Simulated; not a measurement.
The cell is the one relaxed in the Materials Project (mp-1096), not relaxed further here; entries there can be hypothetical.

An input for CeS: DFT, PBE, all-electron LAPW, scalar-relativistic.

Command: `dft run input.yaml --threads 1 --pin off --max-ram 3072MiB --backend cpu --events-out ev --progress --plain --runs-dir out` The run took about 22 s on 1 thread of a shared machine.

```yaml
crystal:
  lattice:
    - [0.0, 2.841609984, 2.841609984]
    - [2.841609984, 0.0, 2.841609984]
    - [2.841609984, 2.841609984, 0.0]
  atoms:
    - { symbol: Ce, position: [0.0, 0.0, 0.0] }
    - { symbol: S, position: [0.5, 0.5, 0.5] }
kpoints:
  mp_grid: { grid: [10, 10, 10] }
  band_path:
    path:
      - [0.0, 0.0, 0.0]
      - [0.5, 0.0, 0.5]
      - [0.625, 0.25, 0.625]
      - [0.375, 0.375, 0.75]
      - [0.0, 0.0, 0.0]
      - [0.5, 0.5, 0.5]
      - [0.5, 0.25, 0.75]
      - [0.5, 0.0, 0.5]
    npoints: 14
scf:
  occupations: { method: fermi_dirac, width: 0.03 }
hamiltonian:
  xc: pbe
  pseudopotentials: { kind: all_electron, lapw: { basis_error: 0.00025 } }
output:
  forces: true
  stress: true
  eigenvalues: true
  fatbands: true
  populations: true
  dos: { projected: true, de: 0.2, e_range: [-14, 8] }
```

Set-up and iterations as logged by the program (the results part is left out, to be predicted):

```
Ce: projections on atomic orbitals take those of the free atom 1s2 2s2 2p6 3s2 3p6 3d10 4s2 4p6 4d10 4f1 5s2 5p6 5d1 6s2, of charge +0.00 (hamiltonian.pseudopotentials.projection_atoms)
S: projections on atomic orbitals take those of the free atom 1s2 2s2 2p6 3s2 3p4, of charge +0.00 (hamiltonian.pseudopotentials.projection_atoms)
LAPW: plane waves up to 7.613 Å⁻¹, error target 2.5e-4 eV per atom; small_component_spin mean_spin; S in spheres of 1.262 Å, 14 of its electrons in bands, Dirac shells []; Ce in spheres of 1.579 Å, 30 of its electrons in bands, Dirac shells []
band count auto-derived: 32 (N_el = 44.0; filled up to band 22; 27 by the electrons, moments and atoms)
Engine: dft
Pseudopotentials: kind: all_electron
Pseudopotential: Ce, LAPW, valence charge 30, Koelling and Harmon's equation, gaussian nucleus
Pseudopotential: S, LAPW, valence charge 14, Koelling and Harmon's equation, gaussian nucleus
Functional definition: PBE
  parameter kappa = 0.804
  parameter beta = 0.06672455060314922
  exchange = pbe_x(kappa = kappa, mu = beta*pi^2/3)
  correlation = pbe_c(beta = beta)
Crystal: 2 atoms, lattice volume = 45.891 Å³
Basis set: ecut = 220.82684327356017 eV, 331 PW (Γ), exchange–correlation at level 2
Bands: 32, of which v1, the nominal top of the filled ones, is band 22 counted from 1 (21 counted from 0)
Symmetry: 48 space group operations
Space group: Fm-3m (ITA 225), of the structure as read, at distance tolerance 3.6e-5 Å
k-points: 47 of 1000
Non-local potential: Ce, projectors of the file, none
Non-local potential: S, projectors of the file, none
Initial density: superposition of atomic densities (chi_scale 0.1, normalization cell, long waves kept (reshape's long-wave potential 0.00 eV rms))
Initial wavefunctions: plane waves of lowest kinetic energy (no species holds an atomic orbital)
Functional: x = pbe(κ = 0.804, μ = 0.2195149727645171), c = pbe(β = 0.06672455060314922)
iter 1 solved again at ethr=1.60e-3 eV; its pass at ethr=1.00e-1 eV (dr2=7.04e-1 eV) is discarded
SCF iter   1: F=—  HF=-251966.319650 eV  |F-HF|=—  |Δ(HF+E_count)|=         —  Δρ=2.70e-2  dr2=7.04e-1  ethr=1.60e-3  ⟨swp⟩=2.0  Hψ=9516  notcnv=0
SCF iter   2: F=—  HF=-251966.837524 eV  |F-HF|=—  |Δ(HF+E_count)|=   5.18e-1  Δρ=2.35e-2  dr2=3.67e-1  ethr=1.60e-3  ⟨swp⟩=2.6  Hψ=4876  notcnv=0  recentre
SCF iter   3: F=—  HF=-251966.107250 eV  |F-HF|=—  |Δ(HF+E_count)|=   7.30e-1  Δρ=1.60e-2  dr2=2.52e-1  ethr=8.34e-4  ⟨swp⟩=2.9  Hψ=4805  notcnv=0
SCF iter   4: F=—  HF=-251966.052775 eV  |F-HF|=—  |Δ(HF+E_count)|=   5.45e-2  Δρ=5.39e-3  dr2=2.56e-2  ethr=5.73e-4  ⟨swp⟩=2.0  Hψ=4353  notcnv=0
iter 5 solved again at ethr=2.17e-6 eV; its pass at ethr=5.82e-5 eV (dr2=9.55e-4 eV) is discarded
SCF iter   5: F=—  HF=-251966.055088 eV  |F-HF|=—  |Δ(HF+E_count)|=         —  Δρ=1.34e-3  dr2=9.53e-4  ethr=2.17e-6  ⟨swp⟩=2.0  Hψ=7498  notcnv=0
the basis was enlarged: its passes take 2.8 MiB over the memory plan, 1 of 1 planned eigensolver slots
SCF iter   6: F=—  HF=-251966.054636 eV  |F-HF|=—  |Δ(HF+E_count)|=   4.53e-4  Δρ=3.67e-4  dr2=7.20e-5  ethr=2.17e-6  ⟨swp⟩=2.0  Hψ=4511  notcnv=0
SCF iter   7: F=—  HF=-251966.054635 eV  |F-HF|=—  |Δ(HF+E_count)|=   5.74e-7  Δρ=1.35e-4  dr2=1.39e-5  ethr=1.64e-7  ⟨swp⟩=2.1  Hψ=4511  notcnv=0
SCF iter   8: F=—  HF=-251966.054631 eV  |F-HF|=—  |Δ(HF+E_count)|=   4.50e-6  Δρ=3.63e-5  dr2=9.90e-7  ethr=3.15e-8  ⟨swp⟩=2.0  Hψ=4509  notcnv=0
SCF iter   9: F=—  HF=-251966.054631 eV  |F-HF|=—  |Δ(HF+E_count)|=   1.78e-7  Δρ=1.12e-5  dr2=1.03e-7  ethr=2.25e-9  ⟨swp⟩=2.8  Hψ=4551  notcnv=0
SCF iter  10: F=-251966.054631 eV  HF=-251966.054631 eV  |F-HF|=2.00e-8  |Δ(HF+E_count)|=   5.24e-8  Δρ=4.76e-6  dr2=2.03e-8  ethr=2.33e-10  ⟨swp⟩=2.0  Hψ=4508  notcnv=0
```

Where the f shell is localised, expect the real compound to differ from this run without U.

What pressure will this run report?

0.18 GPa (positive in compression).

Is there a band gap?

None at this level of theory (metallic, semimetallic, or a small gap that the functional closes).
